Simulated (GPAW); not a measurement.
TiS2:

```xyz
3
Lattice="3.4120 0.0000 0.0000 -1.7060 2.9549 0.0000 0.0000 0.0000 5.6950" Properties=species:S:1:pos:R:3 pbc="T T T"
Ti    0.0000    0.0000    0.0000
S     1.7060    0.9850    4.2713
S     0.0000    1.9699    1.4238
```

```yaml
Program: GPAW 26.7.0
Task: relaxation of cell and atoms
Functional: PBE
Dispersion: D3(BJ)
Potentials_or_basis: GPAW PAW data sets (gpaw-data 1.2.1)
Cutoff: 600 eV
Basis: pw
k_mesh: 6 × 6 × 4
Occupations: fermi-dirac, width 0.05 eV
Spin: no spin polarisation
```

At the start: pressure -2.8 GPa; volume 19.14 Å³/atom.

Problem. Where does the relaxation end?

Solution. Over 12 steps the energy falls by 7.0 meV/atom and the volume is 17.89 Å³/atom (-6.5 %); space group P-3m1 (No. 164, to 0.05 Å).

The path:
```tsv
step	energy change (eV)	largest force (eV/Å)	pressure (GPa)	volume (Å³)
1	0.0000	0.0729	-2.84	57.42
2	-0.0040	0.0071	-2.32	57.14
3	-0.0111	0.2431	-0.18	55.94
4	-0.0123	0.2429	-0.01	55.72
5	-0.0174	0.0901	0.36	54.39
6	-0.0180	0.0320	0.06	54.39
7	-0.0184	0.0041	-0.18	54.44
8	-0.0189	0.0349	-0.39	54.44
9	-0.0197	0.0814	-0.68	54.32
10	-0.0208	0.1044	-0.74	54.03
11	-0.0210	0.0688	-0.45	53.79
12	-0.0211	0.0092	-0.06	53.67
```

Final structure:
```
Ti S
1.0
     3.35677    0.00000    0.00000
    -1.67839    2.90705    0.00000
     0.00000    0.00000    5.49959
Ti S
1 2
Direct
  0.00000 0.00000 0.00000
  0.66667 0.33333 0.73921
  0.33333 0.66667 0.26079
```

Caveat: the real-space grid changes only in steps as the cell moves; pairwise dispersion overbinds metals, which lowers pressure and volume.

The PBE+D3(BJ) cell relaxation behind this (3 atoms in its input) took 2.2 min (wall time) on one thread of Intel Xeon at 2.6 GHz (Ice Lake). The host was shared, so the time is rough.
